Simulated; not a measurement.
## What moves the field gradients of CsMgAsH12O10?

Cell of run 1: a computed structure from the Materials Project (it need not be an observed phase), taken as it stands.

```cif
data_CsMgAsH12O10
_symmetry_space_group_name_H-M 'F-43m'
_symmetry_Int_Tables_number 216
_cell_length_a 10.1317
_cell_length_b 10.1317
_cell_length_c 10.1317
_cell_angle_alpha 90.000
_cell_angle_beta 90.000
_cell_angle_gamma 90.000
loop_
_atom_site_label
_atom_site_type_symbol
_atom_site_symmetry_multiplicity
_atom_site_Wyckoff_symbol
_atom_site_fract_x
_atom_site_fract_y
_atom_site_fract_z
Cs Cs 4 c 0.7500 0.2500 0.7500
Mg Mg 4 a 0.0000 0.0000 0.0000
H H 48 h 0.4433 0.2611 0.5567
As As 4 d 0.2500 0.7500 0.2500
O16 O 24 f 0.5000 0.2046 0.5000
O22 O 16 e 0.6531 0.3469 0.3469
```

One atom of each set is listed; the run and its k-mesh use a cell of 25 atoms with edges of 7.16, 7.16, 7.16 Å.

Relaxed positions (PBE, cell held):

Cs (0.7500, 0.2500, 0.7500)
Mg (0.0000, 0.0000, 0.0000)
H (0.4430, 0.2623, 0.5570)
As (0.2500, 0.7500, 0.2500)
O16 (0.5000, 0.2051, 0.5000)
O22 (0.6525, 0.3475, 0.3475)

All runs are DFT with the program (plane waves and PAW, scalar-relativistic unless spin–orbit coupling is named, Γ-centred meshes, Fermi–Dirac smearing where given) in this cell.

Run 1: PBE, atoms as given; 420 eV, 4×4×4 k-points, smearing 0.02 eV.
Run 2: PBE, atoms relaxed; 420 eV, 4×4×4 k-points, smearing 0.02 eV.
Run 3: r2SCAN, at the relaxed atoms; 500 eV, 4×4×4 k-points, smearing 0.02 eV.
Run 4: PBE with spin–orbit coupling, at the relaxed atoms; 420 eV, 4×4×4 k-points, smearing 0.02 eV.

Question: What does each run give, and what moves the gradients most?

Answer: 

```json
{"run": "1", "H V_zz (η)": "2.95 (0.15)", "O16 V_zz (η)": "-12.22 (0.77)", "O22 V_zz (η)": "12.16 (0.00)"}
{"run": "2", "H V_zz (η)": "2.75 (0.16)", "O16 V_zz (η)": "-12.24 (0.75)", "O22 V_zz (η)": "12.50 (0.00)"}
{"run": "3", "H V_zz (η)": "2.64 (0.17)", "O16 V_zz (η)": "-12.51 (0.76)", "O22 V_zz (η)": "12.78 (0.00)"}
{"run": "4", "H V_zz (η)": "2.75 (0.16)", "O16 V_zz (η)": "-12.24 (0.75)", "O22 V_zz (η)": "12.50 (0.00)"}
```

V_zz in 10²¹ V/m²; 3 of the 6 sets of like atoms are followed. Against run 1, the gradient tensors on these sites move by at most 0.33 in run 2 (O22), 0.62 in run 3 (O22), 0.34 in run 4 (O22). Taken one at a time, the positions of the atoms (as given or relaxed) move the tensors on these sites by up to 0.33 (largest principal value of the change, on O22), the functional (r2SCAN with its higher cutoff) by 0.29 (O16), spin–orbit coupling by 0.01.

The lattice is static: at room temperature water may turn and average the couplings of its hydrogen. In runs 1, 3 the atoms aren't at the calculated equilibrium (largest force 0.39, 0.70 eV/Å).

Run times: 4 timed runs behind this (inputs of 25 atoms) took 21 s to 2.8 min of wall time each, on one thread of Intel Xeon Platinum 8259CL (Skylake/Cascade Lake). Launch command: `dft run input.yaml --threads 1 --pin off --max-ram 2560MiB --backend cpu --events-out ev --progress --plain --runs-dir out`. The hosts were shared, and the program was a development build.
